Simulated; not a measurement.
# Stress against strain in HfIr3

```
CELL_PARAMETERS angstrom
3.92600 0.00000 0.00000
0.00000 3.92600 0.00000
0.00000 0.00000 3.92600
ATOMIC_POSITIONS crystal
Hf 0.00000 0.00000 0.00000
Ir 0.00000 0.50000 0.50000
Ir 0.50000 0.00000 0.50000
Ir 0.50000 0.50000 0.00000
```

Atom numbers follow the list: Hf1, Ir2, Ir3, Ir4.

The conventional cell has a = 3.926 Å, b = 3.926 Å, c = 3.926 Å, α = 90.00°, β = 90.00°, γ = 90.00°. Hf (atom 1) has 12 Ir at 2.78 Å as nearest neighbours. Ir (atom 2) is surrounded by 4 Hf at 2.78 Å and 8 Ir at 2.78 Å.

The geometry is COD entry 1522740, unchecked; take it as a test cell.

Spin polarisation is left out, and whether a magnetic state lies lower isn't shown here.

No spin–orbit coupling, which matters for the heavy atoms here.

Method: DFT, LDA, all-electron LAPW, scalar-relativistic.

Numerical set-up: a Γ-centred 11×11×11 k mesh, Fermi–Dirac smearing of 0.05 eV, basis error target 1 meV/atom, no spin polarisation.

The strain is applied along the Cartesian axes of the cell as listed (the other components stay zero). Fractional coordinates are held (clamped ions).

σ is the change of stress from the unstrained cell, whose pressure is -6.26 GPa (positive in compression); in σ tension is positive, so slopes are stress–strain coefficients at that pressure. In a metal the k mesh adds noise.

Only quantities that a quadratic follows smoothly over the whole series are listed; rougher ones are left out.

```
    εzz  σzz (GPa)  σxx (GPa)
-0.0200      -9.11      -4.83
-0.0100      -4.37      -2.35
 0.0000       0.00       0.00
 0.0200       8.04       4.20
```

Fit the series and read off the stiffness at zero strain.

Least-squares fits y = p0 + p1 x + p2 x² to the rows give σzz (GPa): p1 = 428, p2 = -1400; σxx (GPa): p1 = 226, p2 = -770. So C11 = 428 GPa and C12 = 226 GPa, which gives B = (C11 + 2 C12)/3 = 293 GPa.

One run, at εzz = 0.0100, is withheld. Predict its row.

The fits give 4.17, 2.17; the run gave 4.10, 2.20.

Timing: 5 timed runs behind this (inputs of 4 atoms) took 2 to 3.2 min of wall time each (median 3 min), on one thread of Intel Xeon 6975P-C (Granite Rapids). Launch command: `dft run input.yaml --threads 1 --pin off --max-ram 4096MiB --backend cpu --events-out ev --progress --plain --runs-dir out`. The hosts were shared, and the program was a development build.
